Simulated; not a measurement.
**YPd$_{2}$B$_{2}$C: energy along a strain**

YPd$_{2}$B$_{2}$C, I4/mmm, a = 3.776 Å, c = 10.779 Å. The structure is a Materials Project entry; whether it is the stable form wasn't checked. The program: PBE, PAW, 420 eV, Γ-centred 18×18×18 mesh on 6 atoms, Gaussian smearing 0.15 eV; no spin polarisation. Cell vectors (Å): -1.888 1.888 5.389; 1.888 -1.888 5.389; 1.888 1.888 -5.389. The cell is strained by x per cent times the pattern (0 0 1 0 0 0) in the order xx yy zz yz xz xy (engineering shears), with fractional coordinates held. y is the free energy over the start, V0 = 12.808 Å³/atom.

```
x (%) y (meV/atom)
-2.00             ?
-1.50          3.74
-1.00          1.63
 0.00          0.00
 0.50          0.42
 1.00          1.62
 1.50          3.59
 2.00          6.29
```

**Question.** Fit y = c1 x + c2 x² + c3 x³ to the other rows, get the stiffness along the pattern, and predict the missing energy.

**Answer.** Least squares on the rows shown. y = 0.03083 x + 1.628 x² − 0.03574 x³. The clamped-ion stiffness p·C·p = 2 × 16.28 eV × 160.2 / 12.808 Å³ = 407 GPa, which is C33 in these axes; c1 is there for the stress left in the start, which by itself gives a slope of 0.03 meV/atom per %. At x = -2.00 the fit asked for gives 6.74 meV/atom. The run gave 6.74 meV/atom, the same to the digits shown.

Cost: 8 runs of about 8.3 core-minutes in all, on Arm Neoverse V1 (shared hosts).